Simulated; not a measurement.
TiAs:

```
As Ti
1.0
     3.68019    0.00000    0.00000
    -1.84009    3.18714    0.00000
     0.00000    0.00000    6.02367
As Ti
2 2
Direct
  0.33333 0.66667 0.25000
  0.66667 0.33333 0.75000
  0.00000 0.00000 0.00000
  0.00000 0.00000 0.50000
```

The cell is a database's computed one.

Base run:

```yaml
Program: an electronic-structure code
Functional: PBEsol
Potentials_or_basis: all-electron LAPW, scalar-relativistic
Cutoff: 244 eV
Density_cutoff: 976 eV
Basis_error_allowed: 0.002 eV/atom
k_mesh: 8 × 8 × 5
Occupations: fermi-dirac, width 0.05 eV
Spin: no spin polarisation
```

Its results: pressure -3.5 GPa.

Q: The run is repeated on the same cell with these changes: functional from PBEsol to LDA. What comes out?

A: Pressure -6.7 GPa.

LDA binds more tightly than PBEsol, so the same cell stands under less pressure.

Not every run made on this cell is shown here.

Wall times with 4 atoms in the input: PBEsol band structure, 38 s; LDA band structure, 39 s. They ran on 2 threads of AMD EPYC 7R43 (Zen 3). This isn't a like-for-like benchmark. The hosts were shared with other jobs. The program was a development build.
